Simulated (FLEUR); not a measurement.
# Ti2O (P-3m1) in FLEUR: further runs

The runs below take Ti2O through single point, with PBE.

Program: FLEUR MaX-R8.1 (patched build s14). These are calculated values, not measurements. Logs are shortened: lines on timing, memory, paths and dates and some standing lists are left out, and cuts for length are marked.

## 1. Starting point

Symmetry: P-3m1, No. 164, trigonal system. Conventional cell: a = 2.919 Å, b = 2.919 Å, c = 4.713 Å, α = 90.00°, β = 90.00°, γ = 120.00°. Ti (site symmetry 3m) has 3 O at 2.14 Å as nearest neighbours. Around O (site symmetry -3m) lie 6 Ti at 2.14 Å.

## 2. Single point, PBE

File inp.xml:

```xml
<?xml version="1.0" encoding="UTF-8" standalone="no"?>
<fleurInput fleurInputVersion="0.39">
   <comment>
      Ti2O                                                                                                
   </comment>
   <calculationSetup>
      <cutoffs Kmax="4.46" Gmax="13.8" GmaxXC="13.8" numbands="0"/>
      <scfLoop itmax="60" minDistance="0.00001" maxIterBroyd="15" imix="Anderson" alpha="0.05" precondParam="0.0" spinf="2.0"/>
      <coreElectrons ctail="T" frcor="F" kcrel="0" coretail_lmax="0"/>
      <xcFunctional name="pbe" relativisticCorrections="F"/>
      <magnetism jspins="1"/>
      <soc l_soc="F" theta="0.0" phi="0.0" spav="F"/>
      <expertModes spex="0" secvar="F"/>
      <geometryOptimization l_f="T" forcealpha="1.0" forcemix="BFGS" epsdisp="0.0005" epsforce="0.0002"/>
      <ldaU l_linMix="F" mixParam="0.05" spinf="1.0"/>
   </calculationSetup>
   <cell>
      <bzIntegration valenceElectrons="30.0" mode="hist" fermiSmearingEnergy="0.00183747">
         <kPointListSelection listName="default-1"/>
         <!-- k-points included here -->
         <xi:include xmlns:xi="http://www.w3.org/2001/XInclude" href="kpts.xml"> </xi:include>
      </bzIntegration>
      <!-- symmetry operations included here -->
      <xi:include xmlns:xi="http://www.w3.org/2001/XInclude" href="sym.xml"> </xi:include>
      <bulkLattice scale="1.0">
         <bravaisMatrix>
            <row-1>    5.5168664481572396     0.0000000000000000     0.0000000000000000</row-1>
            <row-2>   -2.7584332240786198     4.7777464933745293     0.0000000000000000</row-2>
            <row-3>    0.0000000000000000     0.0000000000000000     8.9062792252397998</row-3>
         </bravaisMatrix>
      </bulkLattice>
   </cell>
   <atomSpecies>
      <species name="Titanium (Ti)" element="Ti" atomicNumber="22">
         <mtSphere radius="2.06" gridPoints="701" logIncrement="0.017"/>
         <atomicCutoffs lmax="8" lnonsphr="6"/>
         <electronConfig flipSpins="F">
            <coreConfig>(1s1/2) (2s1/2) (2p1/2) (2p3/2)</coreConfig>
            <valenceConfig>(3s1/2) (3p1/2) (3p3/2) (4s1/2) (3d3/2) (3d5/2)</valenceConfig>
            <stateOccupation state="(3d3/2)" spinUp="0.400000" spinDown="0.400000"/>
            <stateOccupation state="(3d5/2)" spinUp="0.600000" spinDown="0.600000"/>
         </electronConfig>
         <energyParameters s="4" p="4" d="3" f="4"/>
         <lo type="SCLO" l="0" n="3" eDeriv="0"/>
         <lo type="SCLO" l="1" n="3" eDeriv="0"/>
         <lo type="SCLO" l="1" n="3" eDeriv="1"/>
         <lo type="SCLO" l="2" n="3" eDeriv="2"/>
         <lo type="SCLO" l="3" n="4" eDeriv="2"/>
      </species>
      <species name="Oxygen (O)" element="O" atomicNumber="8">
         <mtSphere radius="1.57" gridPoints="537" logIncrement="0.02"/>
         <atomicCutoffs lmax="8" lnonsphr="6"/>
         <electronConfig flipSpins="F">
            <coreConfig>(1s1/2)</coreConfig>
            <valenceConfig>(2s1/2) (2p1/2) (2p3/2)</valenceConfig>
            <stateOccupation state="(2p1/2)" spinUp="0.666667" spinDown="0.666667"/>
            <stateOccupation state="(2p3/2)" spinUp="1.333333" spinDown="1.333333"/>
         </electronConfig>
         <energyParameters s="2" p="2" d="3" f="4"/>
         <lo type="SCLO" l="0" n="2" eDeriv="2"/>
         <lo type="SCLO" l="1" n="2" eDeriv="2"/>
         <lo type="SCLO" l="2" n="3" eDeriv="2"/>
      </species>
   </atomSpecies>
   <atomGroups>
      <atomGroup species="Titanium (Ti)">
         <relPos label="                   1">1.000/3.000 -1.000/3.000 -.2787400000</relPos>
         <relPos label="                   2">-1.000/3.000 1.000/3.000 .2787400000</relPos>
         <force calculate="T" relaxXYZ="TTT"/>
      </atomGroup>
      <atomGroup species="Oxygen (O)">
         <relPos label="                   3">.0000000000 .0000000000 .0000000000</relPos>
         <force calculate="T" relaxXYZ="TTT"/>
      </atomGroup>
   </atomGroups>
   <output dos="F" band="F" slice="F">
      <checks vchk="F" cdinf="F"/>
      <bandDOS minEnergy="-.5*Htr" maxEnergy="0.5*Htr" sigma="0.015" storeEVData="T"/>
      <vacuumDOS vacdos="F" integ="F" star="F" nstars="0" locx1="0.0" locy1="0.0" locx2="0.0" locy2="0.0" nstm="0" tworkf="0.0"/>
      <unfoldingBand unfoldBand="F" supercellX="1" supercellY="1" supercellZ="1"/>
      <plotting iplot="0" polar="F">
         <plot TwoD="T" vec1="  1.0  0.0  0.0" vec2="  0.0  1.0  0.0" vec3="  0.0  0.0  1.0" zero="  0.0  0.0  0.0" file="plot"/>
      </plotting>
      <chargeDensitySlicing numkpt="0" minEigenval="0.0" maxEigenval="0.0" nnne="0" pallst="F"/>
      <specialOutput eonly="F"/>
      <magneticCircularDichroism mcd="F" energyLo="-10.0" energyUp="0.0"/>
   </output>
  <!-- We include the file relax.xml here to enable relaxations (see documentation) -->
  <xi:include xmlns:xi="http://www.w3.org/2001/XInclude" href="relax.xml"> <xi:fallback/> </xi:include>
</fleurInput>
```

File crystal.txt:

```
Ti2O
&input cartesian=F /
2.9194000000  0.0000000000  0.0000000000
-1.4597000000  2.5282745638  0.0000000000
0.0000000000  0.0000000000  4.7130000000
1.8897261246
1.0 1.0 1.0

3
22 0.3333333333  0.6666666667  0.7212600000
22 0.6666666667  0.3333333333  0.2787400000
8 0.0000000000  0.0000000000  0.0000000000

&kpt div1=10 div2=10 div3=6 gamma=T /
```

Potentials or basis: all-electron, FLAPW.

Launch:

```
> inpgen -f crystal.txt -profile fastHighL
> # inp.xml edited to the form shown
> fleur
```

The program printed:

```text
Welcome to FLEUR        (www.flapw.de)
      MaX-Release 8.1          (www.max-centre.eu)

 ========== k-point set info ==========
 Selected k-point list: default-1
 k-point list type: mesh
 10 x 10 x 6
 Number of k points: 72

 ------------Calculation Setup---------------------------
 Number of OMP-threads    :            1
 Number of basis functions:          465
 Approximate size of matrices (H+S) per k-point:         0.003 GB
 --------------------------------------------------------
 Iteration:     1   Distance:      18.20934081 me/bohr^3
 Iteration:     2   Distance:      15.43904545 me/bohr^3
 Iteration:     3   Distance:       6.11998878 me/bohr^3
 Iteration:     4   Distance:       7.52846456 me/bohr^3
 Iteration:     5   Distance:       2.78330648 me/bohr^3
 Iteration:     6   Distance:       0.78019047 me/bohr^3
 Iteration:     7   Distance:       0.64830247 me/bohr^3
 Iteration:     8   Distance:       0.12137980 me/bohr^3
 Iteration:     9   Distance:       0.09215404 me/bohr^3
 Iteration:    10   Distance:       0.01338437 me/bohr^3
 Iteration:    11   Distance:       0.00453034 me/bohr^3
 Iteration:    12   Distance:       0.00409092 me/bohr^3
 Iteration:    13   Distance:       0.00061932 me/bohr^3
 Iteration:    14   Distance:       0.00068443 me/bohr^3
 Iteration:    15   Distance:       0.00012731 me/bohr^3
 Iteration:    16   Distance:       0.00011132 me/bohr^3
 Iteration:    17   Distance:       0.00006498 me/bohr^3
 Iteration:    18   Distance:       0.00002620 me/bohr^3
 Iteration:    19   Distance:       0.00000515 me/bohr^3
 Reset of history

 ********************************************************************
 Run finished successfully
 Stop message:
   Structural relaxation: new displacements generated
 ********************************************************************
```

out.xml (last iteration):

```text
<iteration numberForCurrentRun="   20" overallNumber="   20">
         <energyParameters units="Htr">
            <atomicEP atomType="1" spin="1" branch="4s" branchLowest="-1.53" branchHighest="3.66" value="0.2344443474"/>
            <atomicEP atomType="1" spin="1" branch="4p" branchLowest="-0.60" branchHighest="4.20" value="0.3404888916"/>
            <atomicEP atomType="1" spin="1" branch="3d" branchLowest="-9.99" branchHighest="0.87" value="0.3969292443"/>
            <atomicEP atomType="1" spin="1" branch="4f" branchLowest="-9.99" branchHighest="4.05" value="0.6194778024"/>
            <loAtomicEP atomType="1" spin="1" branch="3s" branchLowest="-19.06" branchHighest="-1.53" value="-1.6339425402"/>
            <loAtomicEP atomType="1" spin="1" branch="3p" branchLowest="-15.65" branchHighest="-0.60" value="-0.7647375836"/>
            <loAtomicEP atomType="1" spin="1" branch="3p" branchLowest="-15.65" branchHighest="-0.60" value="-0.7647375836"/>
            <loAtomicEP atomType="1" spin="1" branch="3d" branchLowest="-9.99" branchHighest="0.87" value="0.3966780510"/>
            <loAtomicEP atomType="1" spin="1" branch="4f" branchLowest="-9.99" branchHighest="4.05" value="0.6194765666"/>
            <atomicEP atomType="2" spin="1" branch="2s" branchLowest="-18.22" branchHighest="0.51" value="-0.3386824478"/>
            <atomicEP atomType="2" spin="1" branch="2p" branchLowest="-9.99" branchHighest="1.01" value="0.1375751858"/>
            <atomicEP atomType="2" spin="1" branch="3d" branchLowest="-9.99" branchHighest="5.01" value="0.4516502559"/>
            <atomicEP atomType="2" spin="1" branch="4f" branchLowest="-9.99" branchHighest="8.62" value="0.6121253151"/>
            <loAtomicEP atomType="2" spin="1" branch="2s" branchLowest="-18.22" branchHighest="0.51" value="-0.3386824478"/>
            <loAtomicEP atomType="2" spin="1" branch="2p" branchLowest="-9.99" branchHighest="1.01" value="0.1373557029"/>
            <loAtomicEP atomType="2" spin="1" branch="3d" branchLowest="-9.99" branchHighest="5.01" value="0.4516491578"/>
         </energyParameters>
         <eigenvalues>
            <eigenvaluesAt spin="1" ikpt="1" k_x="0.00000000" k_y="0.00000000" k_z="0.00000000">
                      -1.6389434123       -1.6322556775       -0.7842107974       -0.7556434398       -0.7556434398
                      -0.7514930172       -0.7510248369       -0.7510248369       -0.3141881913        0.1812172502
                       0.2491573748        0.2491573748        0.3236852076        0.4444683854        0.4745430907
                       0.4773714538        0.4773714538        0.4952791610        0.4952791610        0.5112511999
                       0.5112511999        0.6139047327        0.6139047327        0.6678340600
            </eigenvaluesAt>
            <eigenvaluesAt spin="1" ikpt="2" k_x="0.00000000" k_y="0.00000000" k_z="0.16666667">
                      -1.6386853257       -1.6325233887       -0.7823382682       -0.7555332874       -0.7555332874
                      -0.7536276213       -0.7511475810       -0.7511475810       -0.3134907973        0.1762283591
                       0.2482017502        0.2482017502        0.3356880905        0.4337581833        0.4756013839
                       0.4756013839        0.4866511149        0.4957349283        0.4957349283        0.5215743120
                       0.5215743120        0.6042577198        0.6042577198        0.6401896651
            </eigenvaluesAt>
            <eigenvaluesAt spin="1" ikpt="3" k_x="0.00000000" k_y="0.00000000" k_z="0.33333333">
                      -1.6380859515       -1.6331407381       -0.7773736722       -0.7591012340       -0.7552785715
                      -0.7552785715       -0.7514056423       -0.7514056423       -0.3120845567        0.1674356988
                       0.2464647561        0.2464647561        0.3633902595        0.4169233236        0.4678225554
                       0.4678225555        0.5041189449        0.5143681205        0.5143681205        0.5347257588
                       0.5347257588        0.5793962155        0.5793962155        0.5944526546
            </eigenvaluesAt>
            <eigenvaluesAt spin="1" ikpt="4" k_x="0.00000000" k_y="0.00000000" k_z="0.50000000">
                      -1.6377212967       -1.6335140452       -0.7730902106       -0.7636327181       -0.7551361841
                      -0.7551361841       -0.7515479999       -0.7515479999       -0.3113791385        0.1635115148
                       0.2456294210        0.2456294210        0.3863287178        0.4016288274        0.4643331608
                       0.4643331608        0.5128263487        0.5331761312        0.5331761312        0.5468184127
                       0.5468184127        0.5516533027        0.5516533027        0.5721090196
            </eigenvaluesAt>
         </eigenvalues>
         <bandgap value="0.0677671920" units="eV"/>
         <sumValenceSingleParticleEnergies value="-12.6219479444" units="Htr"/>
         <FermiEnergy value="0.4604567015" units="Htr"/>
         <valenceDensity>
            <mtCharges spin="1">
               <mtCharge atomType="1" total="9.7051180" s="2.1010563" p="5.9537938" d="1.6320382" f="0.0151356"/>
               <mtCharge atomType="2" total="5.1212546" s="1.5560937" p="3.5455064" d="0.0172706" f="0.0019907"/>
            </mtCharges>
            <spinDependentCharge spin="1" total="30.0000000" interstitial="5.4685095" mtSpheres="24.5314905"/>
            <totalCharge value="29.9999999999"/>
         </valenceDensity>
         <coreStates atomType="     1" atomicNumber=" 22" spin="1" kinEnergy="    793.1999856225" eigValSum="   -488.4968216283" lostElectrons=" 0.000000">
            <state n="1" l="0" j="0.5" energy="-178.2232210608" weight="1.0000000000"/>
            <state n="2" l="0" j="0.5" energy="-19.0611589995" weight="1.0000000000"/>
            <state n="2" l="1" j="0.5" energy="-15.7960645382" weight="1.0000000000"/>
            <state n="2" l="1" j="1.5" energy="-15.5839831078" weight="2.0000000000"/>
         </coreStates>
         <coreStates atomType="     2" atomicNumber="  8" spin="1" kinEnergy="     58.2963038195" eigValSum="    -36.4361695401" lostElectrons=" 0.000000">
            <state n="1" l="0" j="0.5" energy="-18.2180847701" weight="1.0000000000"/>
         </coreStates>
         <allElectronCharges>
            <spinDependentCharge spin="1" total="52.0000000" interstitial="5.4685097" mtSpheres="46.5314903"/>
            <totalCharge value="51.9999999975"/>
         </allElectronCharges>
         <totalEnergy                                    value="    -1783.0146343741" units="Htr">
            <sumOfEigenvalues                            value="    -1026.0517607412">
               <coreElectrons value="-1013.4298127968"/>
               <valenceElectrons value="-12.6219479444"/>
            </sumOfEigenvalues>
            <densityCoulombPotentialIntegral value="-2705.1482283358"/>
            <densityEffectivePotentialIntegral value="-2825.6568553239"/>
            <chargeDenXCDenIntegral value="-93.0622853643"/>
            <FockExchangeEnergyValence value="0.0000000000"/>
            <FockExchangeEnergyCore value="0.0000000000"/>
            <atomTypeDependentContributions atomType="1">
               <electronNucleiInteractionDifferentMTs value="2015.5091900403"/>
               <MadelungTerm value="-29.7489161711"/>
            </atomTypeDependentContributions>
            <atomTypeDependentContributions atomType="2">
               <electronNucleiInteractionDifferentMTs value="88.2028575591"/>
               <MadelungTerm value="-3.5223656541"/>
            </atomTypeDependentContributions>
            <tkbTimesEntropy value="0.0002626013"/>
            <freeEnergy value="-1783.0148969754"/>
            <extrapolationTo0K value="-1783.0147656748"/>
         </totalEnergy>
         <totalForcesOnRepresentativeAtoms units="Htr/bohr">
            <forceTotal atomType="1" x="2.758433" y="-1.592582" z="-2.482536" F_x="0.00000000" F_y="0.00000000" F_z="0.02167242"/>
            <forceTotal atomType="2" x="0.000000" y="0.000000" z="0.000000" F_x="0.00000000" F_y="0.00000000" F_z="0.00000000"/>
         </totalForcesOnRepresentativeAtoms>
      </iteration>
```

Run time: 72 s. Hardware: 1 thread of AMD EPYC 9R45 (Zen 5), shared host; peak memory 0.06 GiB.

Results:

| Property | Result |
| --- | --- |
| Free energy | -48518.3070 eV |
| Largest force | 1.114 eV/Å |
| Band gap on the k mesh | none (metal or under the smearing width) |
| Valence electrons inside the program's atomic spheres | Ti 9.71; O 5.12 (radii Ti 2.06, O 1.57 bohr) |

Forces in eV/Å, atoms in the order of the input:
```
Ti   0.000  0.000  1.114
Ti   0.000  0.000 -1.114
O    0.000  0.000  0.000
```

Levels at points of the mesh, in eV from the Fermi level:
```
           k point  band 12  band 13  band 14  band 15  band 16  band 17  band 18  band 19
(0.00, 0.00, 0.00)    -5.75    -3.72    -0.44     0.38     0.46     0.46     0.95     0.95
(0.00, 0.00, 0.50)    -5.85    -2.02    -1.60     0.11     0.11     1.43     1.98     1.98
(0.00, 0.50, 0.00)    -6.28    -2.82    -1.39    -0.48     1.25     1.69     2.98     3.08
(0.00, 0.50, 0.50)    -6.18    -1.61    -1.42    -0.64    -0.41     0.82     2.96     3.08
```

Core levels (eV from the Fermi level):
| atom | levels |
| --- | --- |
| 1 Ti | 1s1/2 -4862.2, 2s1/2 -531.2, 2p1/2 -442.4, 2p3/2 -436.6 |
| 2 Ti | 1s1/2 -4862.2, 2s1/2 -531.2, 2p1/2 -442.4, 2p3/2 -436.6 |
| 3 O | 1s1/2 -508.3 |

Caveat: semilocal functionals often make such compounds metallic where correlation or magnetic order opens a gap, which also shifts bond lengths; forces of over 1 eV/Å show positions far from the minimum, so gaps and moduli don't describe the material at rest.

(Continued in part 2 of 2.)
